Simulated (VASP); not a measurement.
# LiBr: phonon dispersion from a supercell

LiBr, Fm-3m (no. 225), 2 atoms in the cell. LDA, phonon dispersion from a supercell; PAW potentials Br, Li_sv (LDA set).

Geometry: relaxed with this functional; Supercell: 3 × 3 × 3; Long-range dipole term: yes.

## Input

INCAR.step1:
```
SYSTEM = LiBr
PREC = Accurate ; ENCUT = 800
EDIFF = 1E-8 ; ISMEAR = 0
SIGMA = 0.02 ; LREAL = .FALSE.
LASPH = .TRUE. ; ALGO = Normal
NELM = 120 ; LWAVE = .FALSE.
LCHARG = .FALSE. ; GGA = CA
LEPSILON = .TRUE. ; KPAR = 8
```

INCAR.step2:
```
SYSTEM = LiBr
PREC = Accurate ; ENCUT = 800
EDIFF = 1E-7 ; ISMEAR = 0
SIGMA = 0.02 ; LREAL = .FALSE.
LASPH = .TRUE. ; ALGO = Normal
NELM = 120 ; LWAVE = .FALSE.
LCHARG = .FALSE. ; GGA = CA
LPHON_DISPERSION = .TRUE. ; PHON_NWRITE = -2
KPAR = 2 ; IBRION = 6
NFREE = 2 ; POTIM = 0.015
NSW = 1 ; ISIF = 2
LPHON_POLAR = .TRUE. ; PHON_DIELECTRIC = 3.6931 0.0000 0.0000 0.0000 3.6931 0.0000 0.0000 0.0000 3.6931
PHON_BORN_CHARGES = -1.2122 0.0000 0.0000 0.0000 -1.2122 0.0000 0.0000 0.0000 -1.2122 1.2122 0.0000 0.0000 0.0000 1.2122 0.0000 0.0000 0.0000 1.2122
```

INCAR.step3, as INCAR.step2 but for:
```
+ CHECKPOINT_FD = CONTINUE
+ PHON_DOS = 2
```

KPOINTS.step1:
```
k-points
0
Gamma
  10 10 10
```

KPOINTS.step2:
```
Automatic mesh
0
Gamma
  3 3 3
  0 0 0
```

QPOINTS.step2:
```
path GXWKGLUWLK,UX
8
line-mode
reciprocal
 0.0000000000  0.0000000000  0.0000000000  G
 0.5000000000  0.0000000000  0.5000000000  X

 0.5000000000  0.0000000000  0.5000000000  X
 0.5000000000  0.2500000000  0.7500000000  W

 0.5000000000  0.2500000000  0.7500000000  W
 0.3750000000  0.3750000000  0.7500000000  K

 0.3750000000  0.3750000000  0.7500000000  K
 0.0000000000  0.0000000000  0.0000000000  G

 0.0000000000  0.0000000000  0.0000000000  G
 0.5000000000  0.5000000000  0.5000000000  L

 0.5000000000  0.5000000000  0.5000000000  L
 0.6250000000  0.2500000000  0.6250000000  U

 0.6250000000  0.2500000000  0.6250000000  U
 0.5000000000  0.2500000000  0.7500000000  W

 0.5000000000  0.2500000000  0.7500000000  W
 0.5000000000  0.5000000000  0.5000000000  L

 0.5000000000  0.5000000000  0.5000000000  L
 0.3750000000  0.3750000000  0.7500000000  K

 0.6250000000  0.2500000000  0.6250000000  U
 0.5000000000  0.0000000000  0.5000000000  X
```

QPOINTS.step3:
```
q mesh
0
Gamma
  12 12 12
  0 0 0
```

POSCAR.step1:
```
LiBr
1.0
    0.0000000000      2.6551870210      2.6551870210
    2.6551870210      0.0000000000      2.6551870210
    2.6551870210      2.6551870210      0.0000000000
Br Li
1 1
Direct
    0.5000000000      0.5000000000      0.5000000000
    0.0000000000      0.0000000000      0.0000000000
```

POSCAR.step2:
```
BrLi
 1.0000000000000000
     0.0000000000000000    7.9655610628815481    7.9655610628815481
     7.9655610628815481    0.0000000000000000    7.9655610628815481
     7.9655610628815481    7.9655610628815481    0.0000000000000000
 Br  Li
  27  27
Direct
  0.1666666666666667  0.1666666666666667  0.1666666666666667
  0.1666666666666667  0.1666666666666667  0.4999999999999999
  0.1666666666666667  0.1666666666666667  0.8333333333333333
  0.1666666666666666  0.4999999999999998  0.1666666666666668
  0.1666666666666667  0.5000000000000000  0.4999999999999999
  0.1666666666666667  0.4999999999999999  0.8333333333333333
  0.1666666666666666  0.8333333333333331  0.1666666666666668
  0.1666666666666667  0.8333333333333333  0.4999999999999999
  0.1666666666666669  0.8333333333333335  0.8333333333333330
  0.4999999999999998  0.1666666666666666  0.1666666666666668
  0.5000000000000000  0.1666666666666667  0.4999999999999999
  0.4999999999999999  0.1666666666666667  0.8333333333333333
  0.4999999999999999  0.4999999999999999  0.1666666666666667
  0.4999999999999999  0.4999999999999999  0.4999999999999999
  0.5000000000000000  0.5000000000000000  0.8333333333333331
  0.4999999999999999  0.8333333333333333  0.1666666666666667
  0.4999999999999999  0.8333333333333331  0.5000000000000000
  0.4999999999999997  0.8333333333333330  0.8333333333333335
  0.8333333333333333  0.1666666666666667  0.1666666666666667
  0.8333333333333333  0.1666666666666667  0.4999999999999999
  0.8333333333333335  0.1666666666666669  0.8333333333333330
  0.8333333333333333  0.4999999999999999  0.1666666666666667
  0.8333333333333331  0.4999999999999999  0.5000000000000000
  0.8333333333333330  0.4999999999999997  0.8333333333333335
  0.8333333333333333  0.8333333333333333  0.1666666666666667
  0.8333333333333333  0.8333333333333333  0.4999999999999999
  0.8333333333333333  0.8333333333333333  0.8333333333333333
  0.0000000000000000  0.0000000000000000 -0.0000000000000000
  0.0000000000000000  0.0000000000000000  0.3333333333333333
  0.0000000000000000  0.0000000000000000  0.6666666666666666
  0.0000000000000000  0.3333333333333333 -0.0000000000000000
  0.0000000000000000  0.3333333333333333  0.3333333333333333
  0.0000000000000000  0.3333333333333333  0.6666666666666666
  0.0000000000000000  0.6666666666666666 -0.0000000000000000
  0.0000000000000000  0.6666666666666666  0.3333333333333333
  0.0000000000000000  0.6666666666666666  0.6666666666666666
  0.3333333333333333  0.0000000000000000 -0.0000000000000000
  0.3333333333333333  0.0000000000000000  0.3333333333333333
  0.3333333333333333  0.0000000000000000  0.6666666666666666
  0.3333333333333333  0.3333333333333333 -0.0000000000000000
  0.3333333333333333  0.3333333333333333  0.3333333333333333
  0.3333333333333333  0.3333333333333333  0.6666666666666666
  0.3333333333333333  0.6666666666666666 -0.0000000000000000
  0.3333333333333334  0.6666666666666667  0.3333333333333332
  0.3333333333333333  0.6666666666666666  0.6666666666666666
  0.6666666666666666  0.0000000000000000 -0.0000000000000000
  0.6666666666666666  0.0000000000000000  0.3333333333333333
  0.6666666666666666  0.0000000000000000  0.6666666666666666
  0.6666666666666666  0.3333333333333333 -0.0000000000000000
  0.6666666666666667  0.3333333333333334  0.3333333333333332
  0.6666666666666666  0.3333333333333333  0.6666666666666666
  0.6666666666666666  0.6666666666666666 -0.0000000000000000
  0.6666666666666666  0.6666666666666666  0.3333333333333333
  0.6666666666666666  0.6666666666666666  0.6666666666666666
```

Commands (each step's output is kept before the next begins):
```
cat potpaw_LDA.64/Br/POTCAR potpaw_LDA.64/Li_sv/POTCAR > POTCAR
cp INCAR.step1 INCAR
cp KPOINTS.step1 KPOINTS
cp POSCAR.step1 POSCAR
mpirun -np 8 vasp_std > vasp.out
rm WAVECAR CHG
cp INCAR.step2 INCAR
cp KPOINTS.step2 KPOINTS
cp POSCAR.step2 POSCAR
cp QPOINTS.step2 QPOINTS
mpirun -np 8 vasp_std > vasp.out
cp INCAR.step3 INCAR
cp QPOINTS.step3 QPOINTS
mpirun -np 8 vasp_std > vasp.out
```

## Result

- Vibrational free energy at 300 K (eV/atom): -0.0266
- Highest frequency (cm⁻¹): 372
- Zero-point energy (eV/atom): 0.0307
- Vibrational entropy at 300 K (k_B/atom): 4.221

Frequencies at the special points (cm⁻¹):

| point | branches |
|---|---|
| X | 81, 81, 109, 187, 190, 190 |
| W | 99, 103, 103, 209, 209, 243 |
| K | 85, 109, 109, 205, 207, 248 |
| L | 78, 78, 132, 219, 219, 372 |
| U | 85, 109, 109, 205, 207, 248 |

Harmonic vibrations by temperature:

| K | free energy (meV/atom) | entropy (k_B/atom) | C_V (k_B/atom) |
|---|---|---|---|
| 0 | 30.7 | 0.000 | 0.000 |
| 50 | 30.1 | 0.510 | 0.980 |
| 100 | 25.7 | 1.514 | 1.924 |
| 200 | 5.3 | 3.115 | 2.618 |
| 300 | -26.6 | 4.221 | 2.815 |
| 400 | -66.7 | 5.043 | 2.892 |
| 600 | -164.5 | 6.229 | 2.951 |
| 800 | -279.5 | 7.081 | 2.972 |
| 1000 | -407.5 | 7.745 | 2.981 |

Limits: the cell was relaxed beforehand at a higher cutoff and on a dense mesh; whether these settings would do for relaxing it wasn't tried; k meshes are divided by the supercell and rounded up, and q points that don't fit into a supercell are interpolated.

VASP 6.6.1 took 2293 s on 8 cores (Intel Xeon 6975P-C (Granite Rapids)), a shared host.
